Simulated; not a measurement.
NaMoO2 (R-3m), DFT, PBE, PAW with the program's default frozen-core files, scalar-relativistic.

Command: `dft run input.yaml --threads 2 --pin off --max-ram 6144MiB --backend cpu --events-out ev --progress --plain --runs-dir out`

```yaml
crystal:
  lattice:
    - [1.616775398, 0.9334457113, 5.2193168099]
    - [-1.616775398, 0.9334457113, 5.2193168099]
    - [0.0, -1.8668914225, 5.2193168099]
  atoms:
    - { symbol: Na, position: [0.5, 0.5, 0.5] }
    - { symbol: Mo, position: [0.0, 0.0, 0.0], spin: 0.3 }
    - { symbol: O, position: [0.26510395, 0.26510395, 0.26510395] }
    - { symbol: O, position: [0.73489605, 0.73489605, 0.73489605] }
magnetization:
  spin_polarized: true
kpoints:
  mp_grid: { grid: [8, 8, 8] }
scf:
  occupations: { method: tetrahedron }
  lower_state_search: "off"
hamiltonian:
  xc: pbe
  pseudopotentials: { kind: paw }
output:
  forces: true
  stress: true
  eigenvalues: true
  eigenstates:
    nscf_kmesh: { grid: [8, 8, 8] }
    top_band: c45
    magnetocrystalline_anisotropy: {}
```

Task: How does this run end?

Result: The input was rejected before any iteration. The force-theorem output refuses tetrahedron occupations.
```
Error: output.eigenstates.magnetocrystalline_anisotropy with scf.occupations.method: tetrahedron|tetrahedron_uncorrected — the magnetisation that the coupling raises across the run's is a sum over pairs of states by fillings that are a function of the level alone, which those of the tetrahedra are not; fill the bands by a smearing, or drop magnetocrystalline_anisotropy
```

Time and hardware: the run behind this (4 atoms in its input) lasted 0.03 s of wall time on 2 threads of Intel Xeon Platinum 8488C (Sapphire Rapids). The host was shared, and the program was a development build.
